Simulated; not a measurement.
Runs of the program on LaP. It takes space group Fm-3m (No. 225, cubic). Conventional cell: a = 6.025 Å, b = 6.025 Å, c = 6.025 Å, α = 90.00°, β = 90.00°, γ = 90.00°. La (site symmetry m-3m) has 6 P at 3.01 Å as nearest neighbours. Around P (site symmetry m-3m) lie 6 La at 3.01 Å.

```csv
level,U,gap on the mesh (eV),pressure (GPa)
PBEsol,-,none,(a)
PBEsol+U,La f U = 4 eV,none,-1.3
PBEsol+U,La f U = 6 eV,none,-1.0
PBEsol+U,La f U = 2 eV,none,-1.5
PBEsol+U,La f U = 8 eV,none,(b)
```

Alike in all rows: task density of states; potentials or basis all-electron LAPW, scalar-relativistic; no spin polarisation; cell as given; k mesh 8 × 8 × 8; cutoff (eV) 152; smearing fermi-dirac 0.05 eV; basis error allowed 0.001 eV/atom.

Question: Estimate the missing entries.

Answer: (a) -1.7; (b) -0.8.

Caveats: U is the effective U less J, on atomic orbitals that reach past the spheres (some runs); U without spin polarisation on a metal has little footing (some runs); the U is typed as a test and isn't derived for this compound (some runs).

A k mesh can miss the band edges, and the runs leave out spin-orbit coupling on La.

A gap of «none» marks a metal or a gap under the smearing width.

Cost: 5 timed runs behind this (inputs of 2 atoms) took 2.8 to 4.2 s of wall time each (median 3.6 s), on 2 threads of Arm Neoverse V2. Launch command: `dft run input.yaml --threads 2 --pin off --max-ram 6144MiB --backend cpu --events-out ev --progress --plain --runs-dir out`. The hosts were shared, so the times are rough. The program was a development build.
